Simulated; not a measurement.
# Settings compared: NaAlSi

input.yaml:

```yaml
crystal:
  lattice:
    - [4.15607, 0.0, 0.0]
    - [0.0, 4.15607, 0.0]
    - [0.0, 0.0, 7.416599]
  atoms:
    - { symbol: Al, position: [0.75, 0.25, 0.0] }
    - { symbol: Al, position: [0.25, 0.75, 0.0] }
    - { symbol: Si, position: [0.25, 0.25, 0.223] }
    - { symbol: Si, position: [0.75, 0.75, 0.777] }
    - { symbol: Na, position: [0.25, 0.25, 0.622] }
    - { symbol: Na, position: [0.75, 0.75, 0.378] }
  symmetry: { tolerance: 0.0003 }
kpoints:
  mp_grid: { grid: [4, 4, 3], shift: [0, 0, 0] }
magnetization:
  spin_polarized: false
scf:
  occupations: { method: fermi_dirac, width: 0.047 }
hamiltonian:
  pseudopotentials: { kind: paw }
  xc: r2scan
basis:
  ecutwfc: 500
output:
  forces: true
  stress: true
  eigenvalues: true
```

The command:

```bash
dft run input.yaml --threads 1 --pin off --max-ram 2560MiB --backend cpu --events-out ev --progress --plain --runs-dir out
```

Origin of the cell: a database entry, scaled a little.

Output of this run (shortened):

```
Pseudopotentials: kind: paw
Pseudopotential: Al, paw, valence charge 3, recommended cutoff 500 eV (meta_gga), Al.paw
Pseudopotential: Si, paw, valence charge 4, recommended cutoff 500 eV (meta_gga), Si.paw
Pseudopotential: Na, paw, valence charge 9, recommended cutoff 500 eV (meta_gga), Na.paw
Functional definition: r2SCAN
  exchange = r2scan_x(k0 = k0, k1 = k1, a1 = a1)
  correlation = r2scan_c
Crystal: 6 atoms, lattice volume = 128.106 Å³
Basis set: ecut = 500 eV, 3275 PW (Γ), exchange–correlation on 128×128×240 points (64 copies of the dense FFT grid, shifted against one another)
Bands: 22, of which v1, the nominal top of the filled ones, is band 16 counted from 1 (15 counted from 0)
Symmetry: 16 space group operations
[… 11 lines left out …]
Initial density: superposition of atomic densities (neutral atoms: chi_scale 0, normalization atom), corrected by the library's trained network
Functional: x = r2scan, c = r2scan; τ floored in thin density (d = 2e-4 eV/Å³)
SCF iter   1: F=—  HF=-5336.656571 eV  Δρ=6.25e-3  dr2=5.17e-2  dr2_τ=1.56e-2  defer=1
SCF iter   2: F=—  HF=-5336.698297 eV  Δρ=2.91e-3  dr2=1.62e-2  dr2_τ=5.24e-4  defer=7
SCF iter   3: F=—  HF=-5336.697078 eV  Δρ=9.08e-4  dr2=1.75e-3  dr2_τ=1.53e-5  defer=7
SCF iter   4: F=—  HF=-5336.697191 eV  Δρ=1.88e-4  dr2=5.93e-5  dr2_τ=7.59e-7  defer=7
SCF iter   5: F=—  HF=-5336.697237 eV  Δρ=4.86e-5  dr2=4.38e-6  dr2_τ=4.30e-8  defer=7
SCF iter   6: F=—  HF=-5336.697239 eV  Δρ=1.03e-5  dr2=1.63e-7  dr2_τ=3.83e-9  defer=7
SCF iter   7: F=-5336.697239 eV  HF=-5336.697239 eV  Δρ=1.96e-6  dr2=6.31e-9  dr2_τ=2.13e-10
SCF 1 converged in 7 iterations: F = -5336.697239 eV  dr2 = 6.31e-9
SCF converged after 7 iterations
Free energy (F): -5336.697239 eV
Harris-Foulkes:  -5336.697239 eV  (|F-HF|=2.60e-9)
Internal energy: -5336.684122 eV  (E = F + TS)
E sigma→0 (E₀):  -5336.690681 eV
Entropy (-TS):   -0.013117 eV (-2.186 meV/atom)
Fermi energy:    5.421267 eV
--- Per-component energies (eV) ---
  E_band       = -428.016957
  E_kinetic    = 364.117360
  E_local      = -2899.784977  (includes V_loc(G=0)·N_el)
  E_nonlocal   = 300.408110
  E_hartree    = 1088.306112
  E_xc         = -247.602975
  E_vxc        = -268.404221  (∫ρ·V_xc dr)
  E_paw        = -2519.952606  (= ΣΔE_a)
  E_vpaw       = -116.710492  (= ΣTr[D̂ρ^β])
  E_aug_tail   = 0.000012  (compensation charges beyond the density's cutoff)
  E_vtau       = 15.743693  (kinetic-family band-sum trace: ∫τ·v_τ [+ j·A + Jᵃ·Aᵃ] dr)
  E_ewald      = -1421.849541
  E_core_change = -0.325617  (= ΣΔE_core)
  E_smearing   = -0.013117  (= −TS)
  Σ components = -5336.697239   (vs F -5336.697239, Δ=0.00e0)
--- Forces (eV/Å), atoms counted from 1 ---
  atom   1  Al     0.000000     0.000000    -0.000000
  atom   2  Al     0.000000     0.000000     0.000000
  atom   3  Si    -0.000000     0.000000    -1.366049
  atom   4  Si    -0.000000     0.000000     1.366049
  atom   5  Na     0.000000     0.000000     0.393540
  atom   6  Na     0.000000     0.000000    -0.393540
  max |Σ_I F_I| component: 5.55e-17 eV/Å
--- Stress (GPa, compression-positive) ---
       -2.047743       0.000000       0.000000
        0.000000      -2.047743       0.000000
        0.000000       0.000000      -4.965155
  P = ⅓ Tr σ = -3.0202 GPa (-30.202 kbar)
```

The same input was run again with these changes:

1. `hamiltonian.xc` r2scan → pbe; `basis.ecutrho_ratio` default → 8
2. `scf.mixing.algorithm` default → anderson; `scf.mixing.beta` default → 0.7; `hamiltonian.xc` r2scan → lda; `basis.ecutrho_ratio` default → 9
3. `kpoints.mp_grid.grid` [4, 4, 3] → [2, 2, 2]
4. `scf.max_iter` default → 1

| run | end | SCF iterations | P (GPa) | max force component (eV/Å) | moment (μB) | ΔE(σ→0) (meV/atom) |
| --- | --- | --- | --- | --- | --- | --- |
| base | converged | 7 | -3.02 | 1.366 | – | 0 |
| 1 | converged | 7 | -2.10 | 1.180 | – | – |
| 2 | converged | 7 | -4.57 | 1.273 | – | – |
| 3 | converged | 7 | -1.51 | 2.142 | – | 257.85 |
| 4 | SCF not converged | 1 | – | – | – | – |

Energies are compared only where functional, datasets, charge and starting cell are the same.

Not properties of the system: run 3 (too coarse or loose: `kpoints.mp_grid.grid` = [2, 2, 2]).

Caveats of the base run: the k mesh is coarse if the cell is a metal.

The base run ran for 5.1 s on 1 thread of Intel(R) Xeon(R) Platinum 8488C (Sapphire Rapids) (shared host), peak memory 0.68 GiB, from the program's own first density.
